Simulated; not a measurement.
# TaRu: convergence with LAPW's plane-wave cutoff

An exercise on one series of results from a longer session: the logs are not shown, and one member is left open.

Computed with an electronic-structure code (DFT, PBE, all-electron LAPW, scalar-relativistic, unless a step's input says otherwise).

2 further runs of the same task are left out: 2 that didn't finish. Runs told in other sessions of the task aren't counted.

## Starting point

The structure is cubic, space group Pm-3m (No. 221). Conventional cell: a = 3.187 Å, b = 3.187 Å, c = 3.187 Å, α = 90.00°, β = 90.00°, γ = 90.00°. Ta (site symmetry m-3m) has 8 Ru at 2.76 Å in its first shell of neighbours. Around Ru (site symmetry m-3m) lie 8 Ta at 2.76 Å.

Structure file:

```cif
data_structure
_symmetry_space_group_name_H-M 'Pm-3m'
_symmetry_Int_Tables_number 221
_cell_length_a 3.1870
_cell_length_b 3.1870
_cell_length_c 3.1870
_cell_angle_alpha 90.000
_cell_angle_beta 90.000
_cell_angle_gamma 90.000
_cell_volume 32.37
loop_
_atom_site_label
_atom_site_type_symbol
_atom_site_symmetry_multiplicity
_atom_site_Wyckoff_symbol
_atom_site_fract_x
_atom_site_fract_y
_atom_site_fract_z
_atom_site_occupancy
Ta1 Ta 1 b 0.50000 0.50000 0.50000 1
Ru1 Ru 1 a 0.00000 0.00000 0.00000 1
```

The file gives the conventional cell by its symmetry; the runs use the cell typed in the input.

The cell comes from a crystallographic database entry that wasn't checked; take it as a given geometry, which may be far from equilibrium.

Atoms are numbered in the order of the input: Ta1, Ru2.

Set-up of the first run:

Input file input.yaml:

```yaml
crystal:
  lattice:
    - [3.187, 0.0, 0.0]
    - [0.0, 3.187, 0.0]
    - [0.0, 0.0, 3.187]
  atoms:
    - { symbol: Ta, position: [0.5, 0.5, 0.5] }
    - { symbol: Ru, position: [0.0, 0.0, 0.0] }
kpoints:
  mp_grid: { grid: [13, 13, 13] }
scf:
  occupations: { method: fermi_dirac, width: 0.03 }
hamiltonian:
  xc: pbe
  pseudopotentials: { kind: all_electron, lapw: { basis_error: 0.00025 } }
output:
  forces: true
  stress: true
  eigenvalues: true
basis:
  ecutwfc: 120
```

Launch:

```console
$ dft run input.yaml --threads 1 --pin off --max-ram 2048MiB --backend cpu --events-out ev --progress --plain --runs-dir out
```

Among the steps run: With plane-wave cutoff typed as 120 eV; With plane-wave cutoff typed as 180 eV; With plane-wave cutoff typed as 220 eV; With plane-wave cutoff typed as 320 eV.

One table of the session follows, with a row left open; its other results are not shown here.

It belongs to the step «The sweep in one table». 

| cutoff (eV) | pressure (GPa) |
| --- | --- |
| 120 | -2.13 |
| 180 | ? |
| 220 | -3.08 |
| 320 | -3.10 |

Q: Estimate the row for cutoff (eV) = 180 from the others.

Worked estimate for «pressure (GPa)». A straight line through the neighbours (120, -2.13) and (220, -3.08) gives -2.13 + (-3.08 + 2.13) × (180 − 120) / (220 − 120) = -2.70; a parabola fitted to 3 rows on both sides gives -2.81.

The run gave: pressure (GPa): -3.03. In «pressure (GPa)» the line misses by +0.33 and the parabola by +0.22.

Energies are those extrapolated to zero smearing.

Run times: 4 timed runs behind this (inputs of 2 atoms) took 42 to 66 s of wall time each, on one thread of Arm Neoverse V1. The hosts were shared with other jobs. The program was a development build.
